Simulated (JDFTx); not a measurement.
Here is a JDFTx 1.7.0 (patched build) calculation.

File Ge2Mo.in:

```
lattice \
   -3.1371276582     3.1371276582     3.1371276582 \
    3.1371276582    -3.1371276582     3.1371276582 \
    7.7350074415     7.7350074415    -7.7350074415
coords-type Lattice
ion Mo     0.0000000000     0.0000000000     0.0000000000 1
ion Ge     0.3383257100     0.3383257100     0.0000000000 1
ion Ge     0.6616742900     0.6616742900     0.0000000000 1

ion-species pseudo/Mo.upf
ion-species pseudo/Ge.upf
elec-cutoff 40 320
elec-ex-corr gga-PBEsol
kpoint-folding 11 11 11
elec-smearing Fermi 0.0018374661
elec-n-bands 29
electronic-SCF nIterations 100 energyDiffThreshold 1e-09
electronic-minimize nIterations 30 energyDiffThreshold 1e-7
converge-empty-states yes
forces-output-coords Cartesian

dump-name run.$VAR
dump End Ecomponents EigStats BandEigs Kpoints Forces Stress
```

Potentials or basis: PseudoDojo-SR-PBEsol-0.4.1-standard with smoothed tails.

Run with:

```bash
$ jdftx -c 1 -i Ge2Mo.in -o Ge2Mo.out
```

What does it give for the largest force?

0.069 eV/Å.

Predict the band gap on the k mesh.

none (metal or under the smearing width).

What does it give for the pressure?

-2.1 GPa.

Stress tensor (GPa, compression positive):
```
-2.80  0.00  0.00
 0.00 -2.80  0.00
 0.00  0.00 -0.70
```

Time and hardware: the PBEsol single point behind this (3 atoms in its input) needed 18 min (wall time) on one thread of Intel Xeon Platinum 8259CL (Skylake/Cascade Lake). The host was shared with other jobs, which can slow a run.
